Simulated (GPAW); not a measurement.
# SiRu (Pm-3m) in GPAW: further runs, part 2 of 2

GPAW 26.7.0.

## Step 3: One-shot levels on a semilocal density, LDA

Contents of run.py:

```python
import numpy as np
from ase.dft.bandgap import bandgap
from ase.io import read, write
from ase.units import GPa
from gpaw import GPAW, PW
from gpaw.hybrids import NonSelfConsistentHybridXCCalculator
from gpaw.hybrids.energy import non_self_consistent_energy

atoms = read('POSCAR')

calc = GPAW(mode=PW(500),
            xc='LDA',
            kpts={'size': (4, 4, 4), 'gamma': True},
            occupations={'name': 'fermi-dirac', 'width': 0.05},
            nbands=22,
            convergence={'density': 1e-05, 'energy': 1e-05, 'bands': 18, 'eigenstates': 1e-07},
            symmetry={'point_group': False},
            maxiter=150,
            txt='gpaw.txt')
atoms.calc = calc
energy = atoms.get_potential_energy()
forces = atoms.get_forces()
stress = atoms.get_stress()
calc.write('gs.gpw')
write('result.traj', atoms)
print(f'Energy: {energy:.6f} eV')
print('Forces (eV/A):')
print(forces.round(4))
print('Stress (GPa):', (stress / GPa).round(3))
print('Fermi level:', round(calc.get_fermi_level(), 4), 'eV')
print(f'Gap: {bandgap(calc)[0]:.4f} eV, direct: {bandgap(calc, direct=True)[0]:.4f} eV')

for xc in ['HSE06', 'YS-PBE0', 'PBE0']:
    e = non_self_consistent_energy(calc, xc).sum()
    print(f'{xc} energy on these orbitals: {e:.6f} eV')
    nsc = NonSelfConsistentHybridXCCalculator.from_dft_calculation(
        calc.dft, xc, log=f'levels-{xc}.txt')
    dft_skn, hyb_skn = nsc.calculate(calc.dft.ibzwfs, 0, 18)
    np.savetxt(f'levels-{xc}.dat', hyb_skn.reshape((-1, hyb_skn.shape[-1])), fmt='%.4f')
```

Contents of POSCAR:

```
SiRu
1.0
    2.9161240700      0.0000000000      0.0000000000
    0.0000000000      2.9161240700      0.0000000000
    0.0000000000      0.0000000000      2.9161240700
Ru Si
1 1
Direct
    0.0000000000      0.0000000000      0.0000000000
    0.5000000000      0.5000000000      0.5000000000
```

Potentials or basis: the program's PAW data sets (release 1.2.1) made for this functional, pw.

Launch:

```console
OMP_NUM_THREADS=1 python run.py
```

gpaw.txt:

```text
__  _  _
 | _ |_)|_||  |
 |__||  | ||/\| - 26.7.0

Input parameters:
  mode=PW(ecut=500.0),
  convergence={'density': 1e-05, 'energy': 1e-05, 'bands': 18, 'eigenstates': 1e-07},
  kpts=MonkhorstPack(size=(4, 4, 4), gamma=True),
  maxiter=150,
  nbands=22,
  occupations=Occupations(name='fermi-dirac', width=0.05),
  symmetry=Symmetry(point_group=False),
  xc=XC(name='LDA')

Diagonalizing LCAO Hamiltonian
Converting LCAO to pw mode
   .------.
  /|      |
 * |      |
 | | Si   |
 | .------.
 |/      /
 Ru-----*

Atoms  # Å, Bohr magnetons
|   | symbol |        x |        y |        z |    initial magnetic moments |
|---|--------|----------|----------|----------|-----------------------------|
| 0 |     Ru | 0.000000 | 0.000000 | 0.000000 | ( 0.0000,  0.0000,  0.0000) |
| 1 |     Si | 1.458062 | 1.458062 | 1.458062 | ( 0.0000,  0.0000,  0.0000) |

Unit cell  # Å
| periodic |        x |        y |        z |  lengths |    angles |
|----------|----------|----------|----------|----------|-----------|
|      yes | 2.916124 | 0.000000 | 0.000000 | 2.916124 | 90.000000 |
|      yes | 0.000000 | 2.916124 | 0.000000 | 2.916124 | 90.000000 |
|      yes | 0.000000 | 0.000000 | 2.916124 | 2.916124 | 90.000000 |

Number of symmetries: 1
Symmetry operations  # r_c * U_cc + t_c -> r_c
|   | kind |            matrix            |
|---|------|------------------------------|
| 0 |  E   |  1, 0, 0,  0, 1, 0,  0, 0, 1 |

BZ-sampling:
  Number of BZ points: 64
  Number of IBZ points: 36

  Monkhorst-Pack size: [4, 4, 4]
  Monkhorst-Pack shift: [0.125, 0.125, 0.125]

K-points  # in reciprocal-cell coordinates
|     |                                coordinates |     weight |
|-----|--------------------------------------------|------------|
|   0 | (  0.00000000,   0.00000000,   0.00000000) | 0.01562500 |
|   1 | (  0.00000000,   0.00000000,   0.25000000) | 0.03125000 |
|   2 | (  0.00000000,   0.00000000,   0.50000000) | 0.01562500 |
|   3 | (  0.00000000,   0.25000000,  -0.25000000) | 0.03125000 |
|   4 | (  0.00000000,   0.25000000,   0.00000000) | 0.03125000 |
|   5 | (  0.00000000,   0.25000000,   0.25000000) | 0.03125000 |
|   6 | (  0.00000000,   0.25000000,   0.50000000) | 0.03125000 |
|   7 | (  0.00000000,   0.50000000,   0.00000000) | 0.01562500 |
|   8 | (  0.00000000,   0.50000000,   0.25000000) | 0.03125000 |
|   9 | (  0.00000000,   0.50000000,   0.50000000) | 0.01562500 |
| ... |                                            |            |
|  35 | (  0.50000000,   0.50000000,   0.50000000) | 0.01562500 |

Plane wave coefficients: 647
Cutoff: 500.0 eV

Spin-components: 1 (collinear spins)
Bands:           22
Projectors:      11
Spin-degeneracy: 2
Datatype:        complex128

Parallelization:
  kpt:    1
  domain: 1
  band:   1

Density:
  Valence electrons: 20.0
  Components: 1
  Grid points: [16 16 16]
  Charge: 0.0  # |e|

Potential:
  Grid points: [16 16 16]

species:
  Ru:
    name:    Ruthenium
    Z:       44.0
    valence: 16
    core:    28
    charge:  0.0  # [|e|]
    compensation charges:
      type: gauss
      rc: 0.39  # [Å]
      lmax: 2
    cutoffs:
      filter: 2.16  # [Å]
      core: 1.30  # [Å]
    projectors
    | kind |    occ | energy [eV] | rcut [Å] |
    |------|--------|-------------|----------|
    |   4s |  2.000 |     -76.385 |    1.281 |
    |   5s |  1.000 |      -4.507 |    1.281 |
    |   4p |  6.000 |     -46.536 |    1.286 |
    |   5p |  0.000 |      -1.033 |    1.286 |
    |   4d |  7.000 |      -5.402 |    1.254 |
    |    d |        |      21.810 |    1.254 |

    Using partial waves for Ru as LCAO basis

  Si:
    name:    Silicon
    Z:       14.0
    valence: 4
    core:    10
    charge:  0.0  # [|e|]
    compensation charges:
      type: gauss
      rc: 0.33  # [Å]
      lmax: 2
    cutoffs:
      filter: 1.86  # [Å]
      core: 2.06  # [Å]
    projectors
    | kind |    occ | energy [eV] | rcut [Å] |
    |------|--------|-------------|----------|
    |   3s |  2.000 |     -10.878 |    1.058 |
    |   3p |  2.000 |      -4.162 |    1.058 |
    |    s |        |      16.334 |    1.058 |
    |    p |        |      23.049 |    1.058 |
    |    d |        |       0.000 |    1.058 |

    Using partial waves for Si as LCAO basis

Reference energy: -130982.128138  # eV

eigensolver:
  PPCG
  Converge bands: 18
  niter=2

density mixing:
  MSR1-Mixer
  Pratt-step length: 0.05
  Maximum mixing coefficient: 0.75
  Old densities: 10
  SVD Regularization: 0.005
  Good broyden scale: 1.0
  Trust region scale: 1.0
  Backstep threshold: 4.0
  History deletion threshold: 6.0
  Fourier metric: weight=20.0, sigma=0.015

occupation numbers:
  Fermi-Dirac:
    width: 0.0500  # eV

poisson solver:
  ecut: 4000.0  # eV

xc functional:
  name: None

convergence criteria:
- Maximum integral of absolute [dens]ity change: 1e-05 electrons / valence electron
- Maximum [total energy] change in last 3 cyles: 1e-05 eV / valence electron
- Maximum integral of absolute [eigenst]ate change: 1e-07 eV^2 / valence electron
maximum number of iterations: 150

SCF iterations
|iter     | |      energy | eigst |  dens |
|---------|-|-------------|-------|-------|
|iter:   1| |  -19.007419 | +2.07 |       |
|iter:   2| |  -18.707667 | -0.10 | -1.05 |
|iter:   3| |  -18.091519 | -1.24 | -1.12 |
|iter:   4| |  -18.064751 | -3.03 | -1.65 |
|iter:   5| |  -18.057541 | -3.35 | -1.94 |
|iter:   6| |  -18.057526 | -4.89 | -2.74 |
|iter:   7| |  -18.057539c| -5.69 | -3.25 |
|iter:   8| |  -18.057539c| -6.84 | -4.19 |
|iter:   9| |  -18.057540c| -7.10c| -4.56 |
|iter:  10| |  -18.057540c| -8.07c| -6.10c|

Converged in 10 steps
Energy contributions relative to reference atoms: (reference = -130982.128138)

Energy contributions:
  Kinetic:           7.152864
  Coulomb:          -6.983103
  Zero:             -0.301946
  External:          0.000000
  Xc:              -17.919242
  Entropy:          -0.012226
  Spinorbit:         0.000000
  ----------------------------
  Free energy:     -18.063653
  Extrapolated:    -18.057540

dipole moment: (-10.175160, -10.175160, -10.175160)  # |e|*Ang

Fermi level: 13.320
Eigenvalues  # (at kpt = [0.000, 0.000, 0.000])
| band index |      eig [eV] | occ [0-2] |
|------------|---------------|-----------|
|          0 |       -59.759 |     2.000 |
|        ... |               |           |
|          2 |       -29.778 |     2.000 |
|          3 |       -29.778 |     2.000 |
|          4 |        -0.049 |     2.000 |
|          5 |         7.872 |     2.000 |
|          6 |         7.872 |     2.000 |
|          7 |        12.130 |     2.000 |
[... 8 lines left out ...]
|         16 |        32.448 |     0.000 |
|         17 |        32.448 |     0.000 |
|        ... |               |           |
|         21 |        32.505 |     0.000 |

No gap
No difference between direct/indirect transitions

Forces  # eV/Ang
|       x |       y |        z |
|---------|---------|----------|
| 0.00000 | 0.00000 |  0.00000 |  # Ru   0
| 0.00000 | 0.00000 | -0.00000 |  # Si   1

Stress tensor  # eV/Ang^3
|         x |        y |         z |
|-----------|----------|-----------|
|  0.019149 | 0.000000 | -0.000000 |
|  0.000000 | 0.019149 |  0.000000 |
| -0.000000 | 0.000000 |  0.019149 |

# Writing to gs.gpw (mode='')
```

Results:

```
Free energy            : -18.0637 eV
Pressure               : -3.1 GPa
Band gap on the k mesh : none (metal or under the smearing width)
```

Caveat: the k mesh is coarse (spacing up to 0.54 Å⁻¹), so the values aren't converged; the cutoff is short for stress and forces, so pressures can be off by a GPa or more; one-shot exact exchange on a metal's smeared states is rough.
